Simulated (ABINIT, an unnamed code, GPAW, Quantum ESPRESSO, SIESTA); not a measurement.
# TiSeS: 5 runs at one level of theory

```
Se Ti S
1.0
     3.48827    0.00000    0.00000
    -1.74413    3.02093    0.00000
     0.00000    0.00000    6.18189
Se Ti S
1 1 1
Cartesian
  1.7661 0.9718 1.5081
  -0.0115 1.9844 6.1415
  0.0058 0.0735 4.7668
```

The cell comes from a database or a generator and needn't be the stable form of this composition.

Atoms were shifted at random by some hundredths of an Å from the given cell, which wasn't relaxed again for these runs.

Alike in all runs: task single point; functional PBEsol; k mesh 9 × 9 × 5; occupations fermi-dirac, width 0.05 eV; no spin polarisation; no spin-orbit coupling. Pressure is positive in compression and, in plane waves, holds the error of the finite cutoff.

| program and potentials | plane-wave cutoff (eV) | notes | pressure (GPa) | largest force (eV/Å) | energy over the undisturbed cell (meV/atom) |
| --- | --- | --- | --- | --- | --- |
| Quantum ESPRESSO, GBRV 1.5 PBEsol | 612 | 8 valence electrons an atom on average | -2.53 | 0.649 | 14.33 |
| SIESTA, files PseudoDojo sr-pbesol-0.4.1-standard, DZP (energy shift 0.003 Ry; two zetas on semicore shells) | - | atomic basis; 11.33 valence electrons an atom on average | -1.18 | 0.887 | 17.69 |
| ABINIT, PseudoDojo NC SR PBEsol v0.4.1 standard | 1170 | 11.33 valence electrons an atom on average | ? | ? | - |
| GPAW, PAW data sets generated for this functional | 600 | 8 valence electrons an atom on average | -2.47 | 0.637 | 14.23 |
| unnamed code, all-electron LAPW, scalar-relativistic | - | - | -2.51 | 0.642 | - |

Question: Estimate from the other rows what the run with ABINIT, PseudoDojo NC SR PBEsol v0.4.1 standard gave.

Answer: Pressure -2.52 GPa; largest force 0.641 eV/Å. The other rows, which needn't bracket it: pressure -2.53 to -1.18; largest force 0.637 to 0.887; energy over the undisturbed cell 14.23 to 17.69.

Wall time with 3 atoms in the input: PBEsol single point in the unnamed code, 27 s on 2 threads. The hosts were shared with other jobs. The unnamed code was a development build. The version of Quantum ESPRESSO was 7.5.
